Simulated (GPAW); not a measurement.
# SnS (Fm-3m) in GPAW: single point with PBEsol0

Aim: the single point of SnS with PBEsol0.

Everything below comes from runs of GPAW 26.7.0. Logs are shortened: lines on timing, memory, paths and dates and some standing lists are left out, and cuts for length are marked. The log counts tension as positive stress, the text compression.

## Step 1: The crystal as given

It takes space group Fm-3m (No. 225, cubic). Conventional cell: a = 5.800 Å, b = 5.800 Å, c = 5.800 Å, α = 90.00°, β = 90.00°, γ = 90.00°. Sn (site symmetry m-3m) has 6 S at 2.90 Å as nearest neighbours. S (site symmetry m-3m) has 6 Sn at 2.90 Å as nearest neighbours.

Measurements of this composition are mostly on another form, of space group No. 62.

## Step 2: Single point, PBEsol0

Contents of run.py:

```python
from ase import Atoms
from ase.dft.bandgap import bandgap
from ase.io import write
from ase.parallel import parprint
from gpaw import GPAW, PW

atoms = Atoms(['Sn', 'S'],
              cell=[[0.0, 2.9, 2.9],
                    [2.9, 0.0, 2.9],
                    [2.9, 2.9, 0.0]],
              scaled_positions=[[0.5, 0.5, 0.5],
                                [0.0, 0.0, 0.0]],
              pbc=True)

calc = GPAW(mode=PW(500),
            xc={'name': '0.75_GGA_X_PBE_SOL+1.0_GGA_C_PBE_SOL', 'fraction': 0.25, 'omega': 0.0, 'backend': 'pw'},
            kpts={'size': (4, 4, 4), 'gamma': True},
            occupations={'name': 'fermi-dirac', 'width': 0.02},
            nbands=15,
            convergence={'density': 1e-05, 'energy': 1e-05},
            maxiter=60,
            txt='gpaw.txt')
atoms.calc = calc
energy = atoms.get_potential_energy()
forces = atoms.get_forces()
calc.write('gs.gpw')
write('result.traj', atoms)
parprint(f'Energy: {energy:.6f} eV')
parprint('Forces (eV/A):')
parprint(forces.round(4))
parprint('Fermi level:', round(calc.get_fermi_level(), 4), 'eV')
parprint(f'Gap: {bandgap(calc)[0]:.4f} eV, direct: {bandgap(calc, direct=True)[0]:.4f} eV')
```

Potentials or basis: GPAW PAW data sets (gpaw-data 1.2.1), pw.

Launch:

```
$ OMP_NUM_THREADS=1 mpirun -n 4 gpaw python run.py
```

gpaw.txt:

```text
__  _  _
 | _ |_)|_||  |
 |__||  | ||/\| - 26.7.0

Input parameters:
  mode=PW(ecut=500.0),
  convergence={'density': 1e-05, 'energy': 1e-05},
  kpts=MonkhorstPack(size=(4, 4, 4), gamma=True),
  maxiter=60,
  nbands=15,
  occupations=Occupations(name='fermi-dirac', width=0.02),
  xc=XC(name='0.75_GGA_X_PBE_SOL+1.0_GGA_C_PBE_SOL', fraction=0.25, omega=0.0, backend='pw')

Diagonalizing LCAO Hamiltonian
Converting LCAO to pw mode

                Sn

       S

Atoms  # Å, Bohr magnetons
|   | symbol |        x |        y |        z |    initial magnetic moments |
|---|--------|----------|----------|----------|-----------------------------|
| 0 |     Sn | 2.900000 | 2.900000 | 2.900000 | ( 0.0000,  0.0000,  0.0000) |
| 1 |      S | 0.000000 | 0.000000 | 0.000000 | ( 0.0000,  0.0000,  0.0000) |

Unit cell  # Å
| periodic |        x |        y |        z |  lengths |    angles |
|----------|----------|----------|----------|----------|-----------|
|      yes | 0.000000 | 2.900000 | 2.900000 | 4.101219 | 60.000000 |
|      yes | 2.900000 | 0.000000 | 2.900000 | 4.101219 | 60.000000 |
|      yes | 2.900000 | 2.900000 | 0.000000 | 4.101219 | 60.000000 |

Number of symmetries: 48
Symmetry operations  # r_c * U_cc + t_c -> r_c
|    | kind |            matrix            |
|----|------|------------------------------|
|  0 |  σ   |  1, 0, 0,  1, 0,-1,  1,-1, 0 |
|  1 |  C2  |  1, 0, 0,  1,-1, 0,  1, 0,-1 |
|  2 |  E   |  1, 0, 0,  0, 1, 0,  0, 0, 1 |
|  3 |  σ   |  1, 0, 0,  0, 0, 1,  0, 1, 0 |
|  4 |  C4  |  1, 0,-1,  1, 0, 0,  1,-1, 0 |
|  5 |  S6  |  1, 0,-1,  1,-1, 0,  1, 0, 0 |
|  6 |  σ   |  1, 0,-1,  0, 1,-1,  0, 0,-1 |
|  7 |  C3  |  1, 0,-1,  0, 0,-1,  0, 1,-1 |
|  8 |  S6  |  1,-1, 0,  1, 0, 0,  1, 0,-1 |
|  9 |  C4  |  1,-1, 0,  1, 0,-1,  1, 0, 0 |
| 10 |  C3  |  1,-1, 0,  0,-1, 1,  0,-1, 0 |
| 11 |  σ   |  1,-1, 0,  0,-1, 0,  0,-1, 1 |
| 12 |  σ   |  0, 1, 0,  1, 0, 0,  0, 0, 1 |
| 13 |  C4  |  0, 1, 0,  0, 1,-1, -1, 1, 0 |
| 14 |  C3  |  0, 1, 0,  0, 0, 1,  1, 0, 0 |
| 15 |  S6  |  0, 1, 0, -1, 1, 0,  0, 1,-1 |
| 16 |  C2  |  0, 1,-1,  1, 0,-1,  0, 0,-1 |
| 17 |  σ   |  0, 1,-1,  0, 1, 0, -1, 1, 0 |
| 18 |  S4  |  0, 1,-1,  0, 0,-1,  1, 0,-1 |
| 19 |  C4  |  0, 1,-1, -1, 1, 0,  0, 1, 0 |
| 20 |  C3  |  0, 0, 1,  1, 0, 0,  0, 1, 0 |
| 21 |  σ   |  0, 0, 1,  0, 1, 0,  1, 0, 0 |
| 22 |  S6  |  0, 0, 1,  0,-1, 1, -1, 0, 1 |
| 23 |  C4  |  0, 0, 1, -1, 0, 1,  0,-1, 1 |
| 24 |  S4  |  0, 0,-1,  1, 0,-1,  0, 1,-1 |
| 25 |  C3  |  0, 0,-1,  0, 1,-1,  1, 0,-1 |
| 26 |  C2  |  0, 0,-1,  0,-1, 0, -1, 0, 0 |
| 27 |  S6  |  0, 0,-1, -1, 0, 0,  0,-1, 0 |
| 28 |  S4  |  0,-1, 1,  1,-1, 0,  0,-1, 0 |
| 29 |  C4  |  0,-1, 1,  0, 0, 1, -1, 0, 1 |
| 30 |  C2  |  0,-1, 1,  0,-1, 0,  1,-1, 0 |
| 31 |  σ   |  0,-1, 1, -1, 0, 1,  0, 0, 1 |
| 32 |  C3  |  0,-1, 0,  1,-1, 0,  0,-1, 1 |
| 33 |  S6  |  0,-1, 0,  0, 0,-1, -1, 0, 0 |
| 34 |  S4  |  0,-1, 0,  0,-1, 1,  1,-1, 0 |
| 35 |  C2  |  0,-1, 0, -1, 0, 0,  0, 0,-1 |
| 36 |  C2  | -1, 1, 0,  0, 1, 0,  0, 1,-1 |
| 37 |  S6  | -1, 1, 0,  0, 1,-1,  0, 1, 0 |
| 38 |  S4  | -1, 1, 0, -1, 0, 1, -1, 0, 0 |
| 39 |  C3  | -1, 1, 0, -1, 0, 0, -1, 0, 1 |
| 40 |  S6  | -1, 0, 1,  0, 0, 1,  0,-1, 1 |
| 41 |  C2  | -1, 0, 1,  0,-1, 1,  0, 0, 1 |
| 42 |  C3  | -1, 0, 1, -1, 1, 0, -1, 0, 0 |
| 43 |  S4  | -1, 0, 1, -1, 0, 0, -1, 1, 0 |
| 44 |  C2  | -1, 0, 0,  0, 0,-1,  0,-1, 0 |
| 45 |  i   | -1, 0, 0,  0,-1, 0,  0, 0,-1 |
| 46 |  σ   | -1, 0, 0, -1, 1, 0, -1, 0, 1 |
| 47 |  C2  | -1, 0, 0, -1, 0, 1, -1, 1, 0 |

BZ-sampling:
  Number of BZ points: 64
  Number of IBZ points: 8

  Monkhorst-Pack size: [4, 4, 4]
  Monkhorst-Pack shift: [0.125, 0.125, 0.125]

K-points  # in reciprocal-cell coordinates
|   |                                coordinates |     weight |
|---|--------------------------------------------|------------|
| 0 | (  0.00000000,   0.00000000,   0.00000000) | 0.01562500 |
| 1 | (  0.25000000,   0.25000000,   0.00000000) | 0.09375000 |
| 2 | (  0.25000000,   0.25000000,   0.25000000) | 0.12500000 |
| 3 | (  0.50000000,   0.25000000,  -0.25000000) | 0.09375000 |
| 4 | (  0.50000000,   0.25000000,   0.25000000) | 0.18750000 |
| 5 | (  0.50000000,   0.50000000,   0.00000000) | 0.04687500 |
| 6 | (  0.50000000,   0.50000000,   0.25000000) | 0.37500000 |
| 7 | (  0.50000000,   0.50000000,   0.50000000) | 0.06250000 |

Plane wave coefficients: 1245
Cutoff: 500.0 eV

Spin-components: 1 (collinear spins)
Bands:           15
Projectors:      11
Spin-degeneracy: 2
Datatype:        complex128

Parallelization:
  kpt:    4
  domain: 1
  band:   1

Density:
  Valence electrons: 20.0
  Components: 1
  Grid points: [24 24 24]
  Charge: 0.0  # |e|

Potential:
  Grid points: [24 24 24]

species:
  Sn:
    name:    Tin
    Z:       50.0
    valence: 14
    core:    36
    charge:  0.0  # [|e|]
    compensation charges:
      type: gauss
      rc: 0.38  # [Å]
      lmax: 2
    cutoffs:
      filter: 2.23  # [Å]
      core: 2.35  # [Å]
    projectors
    | kind |    occ | energy [eV] | rcut [Å] |
    |------|--------|-------------|----------|
    |   5s |  2.000 |     -10.538 |    1.201 |
    |   5p |  2.000 |      -3.696 |    1.270 |
    |   4d | 10.000 |     -25.845 |    1.185 |
    |    s |        |      16.674 |    1.201 |
    |    p |        |      23.515 |    1.270 |
    |    d |        |       1.367 |    1.185 |

    Using partial waves for Sn as LCAO basis

  S:
    name:    Sulfur
    Z:       16.0
    valence: 6
    core:    10
    charge:  0.0  # [|e|]
    compensation charges:
      type: gauss
      rc: 0.24  # [Å]
      lmax: 2
    cutoffs:
      filter: 1.77  # [Å]
      core: 1.66  # [Å]
    projectors
    | kind |    occ | energy [eV] | rcut [Å] |
    |------|--------|-------------|----------|
    |   3s |  2.000 |     -17.254 |    0.974 |
    |   3p |  4.000 |      -7.008 |    0.979 |
    |    s |        |       9.957 |    0.974 |
    |    p |        |      20.203 |    0.979 |
    |    d |        |       0.000 |    0.900 |

    Using partial waves for S as LCAO basis

Reference energy: -178868.313205  # eV

eigensolver:
  PPCG
  Converge bands: occupied
  niter=2

density mixing:
  MSR1-Mixer
  Pratt-step length: 0.05
  Maximum mixing coefficient: 0.75
  Old densities: 10
  SVD Regularization: 0.005
  Good broyden scale: 1.0
  Trust region scale: 1.0
  Backstep threshold: 4.0
  History deletion threshold: 6.0
  Fourier metric: weight=20.0, sigma=0.015

occupation numbers:
  Fermi-Dirac:
    width: 0.0200  # eV

poisson solver:
  ecut: 4000.0  # eV

xc functional:
  name: 0.75_GGA_X_PBE_SOL+1.0_GGA_C_PBE_SOL with 2 nearest neighbor stencil

convergence criteria:
- Maximum integral of absolute [dens]ity change: 1e-05 electrons / valence electron
- Maximum [total energy] change in last 3 cyles: 1e-05 eV / valence electron
- Maximum integral of absolute [eigenst]ate change: 4e-08 eV^2 / valence electron
maximum number of iterations: 60

IBZ(<points: 8, symmetries: 48>)
Occupied bands: 11
SCF iterations
|iter     | |      energy | eigst |  dens |
|---------|-|-------------|-------|-------|
|iter:   1| |-1289.711823 | +0.24 |       |
|iter:   2| |   52.533509 | -0.75 | -0.88 |
|iter:   3| |   52.393955 | -1.73 | -1.17 |
|iter:   4| |   52.478482 | -2.25 | -1.33 |
|iter:   5| |   52.465143 | -2.54 | -1.56 |
|iter:   6| |   52.472352 | -3.78 | -1.73 |
|iter:   7| |   52.465095 | -3.60 | -2.09 |
|iter:   8| |   52.415004 | -4.69 | -2.24 |
|iter:   9| |   52.416588 | -4.35 | -2.21 |
|iter:  10| |   52.417713 | -4.46 | -2.51 |
|iter:  11| |   52.417700 | -5.18 | -2.79 |
|iter:  12| |   52.417999 | -4.55 | -2.69 |
|iter:  13| |   52.418571 | -4.69 | -2.70 |
|iter:  14| |   52.418499 | -5.35 | -3.20 |
|iter:  15| |   52.418504c| -6.71 | -3.50 |
|iter:  16| |   52.418507c| -6.40 | -3.87 |
|iter:  17| |   52.418506c| -7.95c| -4.86 |
|iter:  18| |   52.418506c| -8.14c| -4.48 |
|iter:  19| |   52.418506c| -8.51c| -5.04c|

Converged in 19 steps
Energy contributions relative to reference atoms: (reference = -178868.313205)

Energy contributions:
  Kinetic:           9.224076
  Coulomb:          -9.837418
  Zero:             -0.094001
  External:          0.000000
  Xc:             1330.348181
  Entropy:          -0.000000
  Spinorbit:         0.000000
  Hybrid_Xc_Cc:     -1173.489039
  Hybrid_Xc_Vc:       -48.433979
  Hybrid_Xc_Vv:       -55.299313
  ----------------------------
  Free energy:      52.418506
  Extrapolated:     52.418506

dipole moment: (-18.639126, -18.639126, -18.639126)  # |e|*Ang

Fermi level: 6.578
Eigenvalues  # (at kpt = [0.000, 0.000, 0.000])
| band index |      eig [eV] | occ [0-2] |
|------------|---------------|-----------|
|          0 |       -18.204 |     2.000 |
|        ... |               |           |
|          2 |       -18.194 |     2.000 |
|          3 |       -18.194 |     2.000 |
|          4 |       -18.194 |     2.000 |
|          5 |       -10.116 |     2.000 |
|          6 |         0.387 |     2.000 |
|          7 |         2.586 |     2.000 |
|          8 |         2.586 |     2.000 |
|          9 |         2.586 |     2.000 |
|         10 |        11.964 |     0.000 |
|         11 |        11.964 |     0.000 |
|         12 |        11.964 |     0.000 |
|         13 |        12.913 |     0.000 |
|         14 |        12.913 |     0.000 |

Gap: 1.043 eV
Transition (v -> c):
  (s=0, k=7, n=9, [0.50, 0.50, 0.50]) -> (s=0, k=7, n=10, [0.50, 0.50, 0.50])
No difference between direct/indirect transitions

Forces  # eV/Ang
|        x |       y |       z |
|----------|---------|---------|
| -0.00000 | 0.00000 | 0.00000 |  # Sn   0
| -0.00000 | 0.00000 | 0.00000 |  # S    1

# Writing to gs.gpw (mode='')
```

Wall time 20 min (4 MPI ranks of Arm Neoverse V1, shared host); peak memory 0.24 GiB.

What came out:

| Property | Result |
| --- | --- |
| Free energy | 52.4185 eV |
| Band gap on the k mesh | 1.04 eV, direct |

Levels at points of the mesh, in eV from the valence-band top:
| k point | band 8 | band 9 | band 10 | band 11 |
| --- | --- | --- | --- | --- |
| (0.00, 0.00, 0.00) | -3.42 | -3.42 | -3.42 | 5.95 |
| (0.50, 0.50, 0.00) | -6.80 | -4.97 | -4.97 | 3.72 |
| (0.50, 0.50, 0.50) | -3.18 | -3.18 | 0.00 | 1.04 |

Caveat: the k mesh is coarse (spacing up to 0.47 Å⁻¹), so the values aren't converged, least of all with exact exchange; exact exchange converges slowly with the k mesh, and this mesh is small; the PAW data sets were made with another functional, which shifts forces and pressure a little; spin-orbit coupling is left out, which moves the levels of the heavy elements. A k mesh can miss the band edges.
